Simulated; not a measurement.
# Si₇Ge: enthalpy against pressure

Si₇Ge, P-43m, a = 5.468 Å. The structure is a Materials Project entry; whether it is the stable form wasn't checked. The program: r2SCAN, PAW, 500 eV, Γ-centred 8×8×8 mesh on 8 atoms, Gaussian smearing 0.02 eV; no spin polarisation. Cell and atoms are relaxed at each pressure, and no other structure is tried, so the rows at high pressure may lie past a change of phase. y is the enthalpy over the state at zero pressure; there V0 = 20.436 Å³/atom. The pressures are the targets, met within 0.05 GPa.

```
P (GPa) y (eV/atom)
   -2.0      -0.2580
    0.0       0.0000
    2.0       0.2526
    5.0       0.6223
   10.0            ?
   20.0       2.3467
```

Fit y = c1 P + c2 P² + c3 P³ to the other rows, say what c1 and c2 mean, and predict the missing value.

Least squares on the rows shown. y = 0.12762 P − 0.00067189 P² + 7.8783×10⁻⁶ P³. Since dH/dP = V, c1 is V0: 0.12762 eV/GPa × 160.2 = 20.445 Å³ against 20.436; c2 = −V0/(2B0) gives B0 = 95 GPa, where a Birch–Murnaghan fit to the volumes of the same runs (not shown) gives 94 GPa. At P = 10.0 the fit asked for gives 1.2169 eV/atom. The run gave 1.2179 eV/atom, so the fit is 0.0010 eV/atom too low, 0.038 % of the span of the series, against an rms of 0.00002 eV/atom on the fitted rows. With a term in P⁴ added, a fit to the same known rows (none to spare) predicts 1.2172 eV/atom, which recovers part of the miss; the known rows don't hold the rest.

Cost: 12 of the runs behind this (inputs of 8 atoms) took 12 to 46 s of wall time each (median 23 s), on 2 threads of Arm Neoverse V2 or Intel Xeon 6975P-C (Granite Rapids). For example: r2SCAN cell relaxation, 46 s. Launch command: `dft run input.yaml --threads 2 --pin off --max-ram 5120MiB --backend cpu --events-out ev --progress --plain --runs-dir out`. The hosts were shared, so the times are rough. The program was a development build.
